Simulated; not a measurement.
# C on an In site in In2O3

Computed with a plane-wave PAW code (scalar-relativistic, PAW set soft_2): PBEsol, collinear spin where a state has unpaired electrons to hold, 420 eV cutoff, k-mesh 2×2×2 shifted by half a step.

The relaxed host crystal (Kohn–Sham gap 1.11 eV over the whole zone):

```
In O
1.0
     2.75622    1.59130    4.84570
    -2.75622    1.59130    4.84570
     0.00000   -3.18261    4.84570
In O
4 6
Cartesian
  0.0000 0.0000 9.3409
  0.0000 0.0000 12.4648
  0.0000 0.0000 5.1962
  0.0000 0.0000 2.0723
  -1.9408 -0.1789 6.0571
  0.8154 1.7702 6.0571
  1.1253 -1.5913 6.0571
  1.9408 0.1789 8.4800
  -1.1253 1.5913 8.4800
  -0.8154 -1.7702 8.4800
```

Supercell of 40 atoms, rows of the matrix [[-1,1,1],[1,-1,1],[1,1,-1]] times the cell vectors; C on an In site at (0.643, 0.643, 0.643) in fractions of the cell above. Atoms are relaxed at the host's cell; charged cells sit in a uniform background.

Nearest atoms to the C atom: in the perfect crystal O 2.13 Å, O 2.13 Å, O 2.13 Å, O 2.26 Å, O 2.26 Å, O 2.26 Å; charge +1: O 1.30 Å, O 1.30 Å, O 1.30 Å; charge 0: O 1.30 Å, O 1.30 Å, O 1.30 Å.

The largest move of an atom from its ideal place is 0.9 Å at charge +1, 0.9 Å at charge 0, so the cell rearranged and didn't merely relax.

| charge | moment of the cell (μB) | moment on C (μB) | gap of the cell on the mesh (eV) | carriers |
| --- | --- | --- | --- | --- |
| +1 | 0.00 | 0.00 | 2.11 | none in the bands |
| 0 | 0.27 | 0.00 | 0.00 | in a band of the host or near its edge |

On this mesh the host's own supercell has a gap of 2.53 eV.

At charge 0 a carrier lies in a band of the host or at its edge (levels aligned by the semicore states), so it isn't shown to be bound to the defect (semilocal functionals spread carriers too far and can miss a bound one), and no level is taken from that state.

No formation energy is given, since the neutral cell holds a carrier in a band.

Caveats: semilocal functionals make gaps too small, which shifts levels too; small supercell, so energies and levels can be off by tenths of an eV; the atoms kept the symmetry of the start, so a distorted state could lie lower.

Carbon doesn't behave as a simple size-mismatched substitute for indium. It draws in three oxygens to 1.30 Å, a length typical of carbonate, whereas the nearest oxygens of the ideal site lie at 2.13 Å. The driving force is probably strong C–O σ bonding with delocalised π bonding, which a small carbon atom can't achieve at the centre of a cage sized for indium.

Carbon in a carbonate-like unit is formally tetravalent, so replacing trivalent indium leaves one electron over. The unchanged C–O distances between the two charge states and the absence of a moment on carbon suggest that this electron enters the In 5s-derived conduction band rather than a C–O antibonding orbital. The fractional cell moment of 0.27 μB fits partial polarisation of a band carrier, not a local spin centre.

The results therefore favour donor behaviour, but don't establish a donor depth. Nor do they show whether carbon prefers the indium site to an oxygen or interstitial site, which would decide whether this donor matters in practice.

Cost: 6 of the runs behind this took 3 s to 3.4 min of wall time each (median 24 s), on 8 threads of AMD EPYC 7B13 (Zen 3). Of these: PBEsol single point (40 atoms), 3 s; PBEsol cell relaxation (10 atoms), 8.3 s; PBEsol phonon run, 1.9 min; PBEsol relaxation (2 runs, 40 atoms), 40 s to 3.4 min each. Launch command: `dft run input.yaml --threads 8 --pin off --max-ram 16384MiB --backend cpu --events-out ev --progress --plain --runs-dir out`. This isn't a like-for-like benchmark. The machines were shared, so the times are rough. The program was a development build.
